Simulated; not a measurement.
The system is ZrSeS.

```
Zr Se S
1.0
     3.75002    0.00000    0.00000
    -1.87501    3.24762    0.00000
     0.00000    0.00000    6.23482
Zr Se S
1 1 1
Direct
  0.00000 0.00000 0.01251
  0.66667 0.33333 0.75338
  0.33333 0.66667 0.23411
```

The cell comes from a database or a generator and needn't be the stable form of this composition.

Base run:

* Program: an electronic-structure code
* Functional: LDA
* Potentials or basis: all-electron LAPW, scalar-relativistic
* Cutoff: 212 eV (chosen from the basis error)
* Basis error allowed: 0.002 eV/atom
* k mesh: 8 × 8 × 5
* Occupations: fermi-dirac, width 0.05 eV
* Spin: no spin polarisation

Its results: band gap on the k mesh 0.61 eV, indirect (least direct gap 1.18 eV); pressure -4.4 GPa; largest force 0.329 eV/Å.

**Question.** The run is repeated on the same cell with these changes: functional from LDA to PBEsol. What comes out?

**Answer.** Band gap on the k mesh 0.65 eV, indirect (least direct gap 1.22 eV); pressure -2.4 GPa; largest force 0.176 eV/Å.

PBEsol binds less tightly than LDA, so the same cell stands under more pressure.

Caveats: this functional lacks dispersion, which binds the layers, so the pressure and a relaxed spacing across them are unreliable (some runs).

Wall time of the runs with 3 atoms in the input: LDA band structure, 15 s; PBEsol band structure, 16 s. They ran on 2 threads of Intel Xeon Platinum 8488C (Sapphire Rapids). Each time covers all that its run computed. The hosts were shared, and the program was a development build.
